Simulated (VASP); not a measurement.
# HfBe13 (Fm-3c) in VASP: notebook, part 2 of 2

VASP 6.6.1. Earlier steps stand in the parts before.

## Step 3: Electric field gradients, PBE

INCAR

```
SYSTEM = HfBe13
  PREC = Accurate
  ENCUT = 520
  EDIFF = 1E-8
  ISMEAR = -1
  SIGMA = 0.05
  LREAL = Auto
  LASPH = .TRUE.
  NELM = 80
  ALGO = Fast
  ISIF = 2
  LWAVE = .FALSE.
  LCHARG = .FALSE.
  GGA = PE
  LEFG = .TRUE.
  NBANDS = 56
```

KPOINTS

```
regular mesh
0
G
  6 6 6
  0 0 0
```

POSCAR

```
HfBe13
1.0
    0.0000000000      4.9805451053      4.9805451053
    4.9805451053      0.0000000000      4.9805451053
    4.9805451053      4.9805451053      0.0000000000
Hf Be
2 26
Direct
    0.7500000000      0.7500000000      0.7500000000
    0.2500000000      0.2500000000      0.2500000000
    0.5614999600      0.4385000400      0.7939647500
    0.7939647500      0.2060352500      0.5614999600
    0.5000000000      0.5000000000      0.5000000000
    0.0000000000      0.0000000000      0.0000000000
    0.2060352500      0.7939647500      0.4385000400
    0.9385000400      0.2939647500      0.7060352500
    0.7060352500      0.0614999600      0.9385000400
    0.9385000400      0.0614999600      0.2939647500
    0.0614999600      0.9385000400      0.7060352500
    0.0614999600      0.2939647500      0.9385000400
    0.7060352500      0.9385000400      0.2939647500
    0.4385000400      0.7939647500      0.5614999600
    0.5614999600      0.7939647500      0.2060352500
    0.7939647500      0.5614999600      0.4385000400
    0.5614999600      0.2060352500      0.4385000400
    0.7939647500      0.4385000400      0.2060352500
    0.4385000400      0.2060352500      0.7939647500
    0.2060352500      0.5614999600      0.7939647500
    0.2060352500      0.4385000400      0.5614999600
    0.7060352500      0.2939647500      0.0614999600
    0.2939647500      0.9385000400      0.0614999600
    0.2939647500      0.0614999600      0.7060352500
    0.9385000400      0.7060352500      0.0614999600
    0.0614999600      0.7060352500      0.2939647500
    0.2939647500      0.7060352500      0.9385000400
    0.4385000400      0.5614999600      0.2060352500
```

Potentials or basis: VASP PAW PBE potentials, release 64 (Hf_pv, Be).

On the command line:

```sh
> cat potpaw_PBE.64/Hf_pv/POTCAR potpaw_PBE.64/Be/POTCAR > POTCAR
> mpirun -np 1 vasp_std > vasp.out
```

OUTCAR:

```text
SYSTEM = HfBe13
   PREC = Accurate
   ENCUT = 520
   EDIFF = 1E-8
   ISMEAR = -1
   LREAL = Auto
   LASPH = .TRUE.
   NELM = 80
   ISIF = 2
   GGA = PE

 ion  position               nearest neighbor table
   1  0.750  0.750  0.750-   3 2.91   4 2.91   7 2.91   8 2.91   9 2.91  10 2.91  11 2.91  12 2.91
                            13 2.91  14 2.91  15 2.91  16 2.91  17 2.91  18 2.91  19 2.91  20 2.91
   2  0.250  0.250  0.250-   3 2.91   4 2.91   7 2.91   8 2.91   9 2.91  10 2.91  11 2.91  12 2.91
                            13 2.91  14 2.91  15 2.91  16 2.91  17 2.91  18 2.91  19 2.91  20 2.91
   3  0.561  0.439  0.794-   5 2.12  22 2.14  27 2.14   8 2.18   9 2.18  19 2.20  20 2.20  14 2.20
                            16 2.20   4 2.32   1 2.91   2 2.91
   4  0.794  0.206  0.561-   5 2.12  10 2.14  11 2.14   8 2.18   9 2.18  16 2.20  17 2.20  18 2.20
                            19 2.20   3 2.32   1 2.91   2 2.91
   5  0.500  0.500  0.500-   3 2.12   4 2.12   7 2.12  14 2.12  15 2.12  16 2.12  17 2.12  18 2.12
                            19 2.12  20 2.12  21 2.12  28 2.12
[... 1196 lines left out ...]
 ion       V_xx      V_yy      V_zz     asymmetry (V_yy - V_xx)/ V_zz
----------------------------------------------------------------------
   1       0.000     0.000    -0.000       0.000
   2       0.000     0.000    -0.000       0.000
   3       1.226     0.256    -1.483       0.654
   4       1.226     0.256    -1.483       0.654
   5      -0.000    -0.000     0.000       0.000
   6      -0.000    -0.000     0.000       0.000
[... 20 lines left out ...]
  27       1.226     0.256    -1.483       0.654
  28       1.226     0.256    -1.483       0.654
----------------------------------------------------------------------

           NMR quadrupolar parameters

 Cq : quadrupolar parameter    Cq=e*Q*V_zz/h
 eta: asymmetry parameters     (V_yy - V_xx)/ V_zz
 Q  : nuclear electric quadrupole moment in mb (millibarn)
----------------------------------------------------------------------
 ion       Cq(MHz)       eta       Q (mb)
----------------------------------------------------------------------
   1      -0.000       0.000       1.000
   2      -0.000       0.000       1.000
   3      -0.004       0.654       1.000
   4      -0.004       0.654       1.000
   5       0.000       0.000       1.000
   6       0.000       0.000       1.000
[... 20 lines left out ...]
  27      -0.004       0.654       1.000
  28      -0.004       0.654       1.000
----------------------------------------------------------------------
```

OSZICAR:

```text
N       E                     dE             d eps       ncg     rms          rms(c)
DAV:   1     0.157047585991E+03    0.15705E+03   -0.31155E+04  1792   0.113E+03
DAV:   2    -0.120272401071E+03   -0.27732E+03   -0.26335E+03  2208   0.245E+02
DAV:   3    -0.134186514524E+03   -0.13914E+02   -0.13604E+02  2328   0.455E+01
[... 12 lines left out ...]
RMM:  16    -0.122635704559E+03   -0.15049E-05   -0.16632E-05  2731   0.101E-02    0.306E-03
RMM:  17    -0.122635704773E+03   -0.21349E-06   -0.19969E-06  2714   0.412E-03    0.349E-03
RMM:  18    -0.122635704520E+03    0.25277E-06   -0.13749E-06  2540   0.297E-03    0.160E-03
RMM:  19    -0.122635704505E+03    0.15480E-07   -0.27115E-07  2719   0.160E-03    0.241E-03
RMM:  20    -0.122635704497E+03    0.73042E-08   -0.28313E-08  1893   0.549E-04
   1 F= -.12263570E+03 E0= -.12261280E+03  d E =-.458011E-01
```

Run time: 17 min. Hardware: 1 thread of Intel Xeon 6975P-C (Granite Rapids), shared host; peak memory 0.48 GiB.

Results:

- Free energy: -122.6357 eV
- Pressure: -0.1 GPa
- Largest force: 0.054 eV/Å
- Band gap on the k mesh: none (metal or under the smearing width)

Forces in eV/Å, atoms in the order of the input:
```
Hf   0.000  0.000  0.000
Hf   0.000  0.000  0.000
Be  -0.049 -0.024  0.000
Be   0.049 -0.024  0.000
Be   0.000  0.000  0.000
Be   0.000  0.000  0.000
Be  -0.049  0.024  0.000
Be   0.000  0.024 -0.049
Be   0.000  0.024  0.049
Be  -0.024 -0.049  0.000
Be   0.024  0.049  0.000
Be  -0.049  0.000 -0.024
Be  -0.049  0.000  0.024
Be  -0.024  0.000 -0.049
Be   0.000  0.049 -0.024
Be   0.000 -0.049 -0.024
Be   0.024  0.000  0.049
Be   0.024  0.000 -0.049
Be   0.000 -0.049  0.024
Be  -0.024  0.000  0.049
Be   0.000  0.049  0.024
Be  -0.024  0.049  0.000
Be   0.000 -0.024 -0.049
Be   0.049  0.000 -0.024
Be   0.049  0.000  0.024
Be   0.000 -0.024  0.049
Be   0.024 -0.049  0.000
Be   0.049  0.024  0.000
```

Electric field gradients, principal values (V/Å²):
```
 atom    Vxx    Vyy     Vzz
 1 Hf  0.000  0.000   0.000
 2 Hf  0.000  0.000   0.000
 3 Be  0.256  1.226  -1.483
 4 Be  0.256  1.226  -1.483
 5 Be  0.000  0.000   0.000
 6 Be  0.000  0.000   0.000
 7 Be  0.256  1.226  -1.483
 8 Be  0.256  1.226  -1.483
 9 Be  0.256  1.226  -1.483
10 Be  0.256  1.226  -1.483
11 Be  0.256  1.226  -1.483
12 Be  0.256  1.226  -1.483
13 Be  0.256  1.226  -1.483
14 Be  0.256  1.226  -1.483
15 Be  0.256  1.226  -1.483
16 Be  0.256  1.226  -1.483
17 Be  0.256  1.226  -1.483
18 Be  0.256  1.226  -1.483
19 Be  0.256  1.226  -1.483
20 Be  0.256  1.226  -1.483
21 Be  0.256  1.226  -1.483
22 Be  0.256  1.226  -1.483
23 Be  0.256  1.226  -1.483
24 Be  0.256  1.226  -1.483
25 Be  0.256  1.226  -1.483
26 Be  0.256  1.226  -1.483
27 Be  0.256  1.226  -1.483
28 Be  0.256  1.226  -1.483
```
